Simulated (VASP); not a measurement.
SnPt3:

```
CELL_PARAMETERS angstrom
4.00000 0.00000 0.00000
0.00000 4.00000 0.00000
0.00000 0.00000 4.00000
ATOMIC_POSITIONS crystal
Pt 0.50000 0.50000 0.00000
Pt 0.50000 0.00000 0.50000
Pt 0.00000 0.50000 0.50000
Sn 0.00000 0.00000 0.00000
```

```yaml
Program: VASP 6.6.1
Task: single point
Functional: PBEsol
Potentials_or_basis: VASP PAW PBE potentials, release 64 (Pt, Sn_d)
Cutoff: 520 eV
k_mesh: 7 × 7 × 7
Occupations: fermi-dirac, width 0.05 eV
Spin: no spin polarisation
```

On this cell: pressure 1.0 GPa; largest force zero by symmetry; band gap on the k mesh none (metal or under the smearing width).

The same run follows on a disturbed copy (atoms moved at random, drawn with an rms of 0.05 Å):

```
CELL_PARAMETERS angstrom
4.00000 0.00000 0.00000
0.00000 4.00000 0.00000
0.00000 0.00000 4.00000
ATOMIC_POSITIONS crystal
Pt 0.50540 0.49713 0.01157
Pt 0.50734 0.00781 0.50429
Pt 0.00243 0.50463 0.49283
Sn 0.99318 0.00431 0.99169
```

Q: What does the disturbed cell give?

A: The energy (extrapolated to zero smearing) moves by +9.1 meV/atom; pressure 1.5 GPa; largest force 0.673 eV/Å; band gap on the k mesh none (metal or under the smearing width).

Forces on the atoms (eV/Å):
```
Pt  -0.288  0.325 -0.514
Pt  -0.339 -0.323  0.067
Pt   0.264  0.134  0.363
Sn   0.363 -0.136  0.085
```

Stress tensor (GPa, compression positive):
```
 1.56 -0.08  0.26
-0.08  1.19 -0.06
 0.26 -0.06  1.60
```

Caveats: the PAW data sets were made with another functional, which shifts forces and pressure a little.

Timing: of two timed runs behind this (PBEsol single point; inputs of 4 atoms), the shorter took 35 s of wall time and the longer 4.2 min, on one MPI rank of Intel Xeon Platinum 8488C (Sapphire Rapids). Launch command: `mpirun -np 1 vasp_std > vasp.out`. The hosts were shared with other jobs.
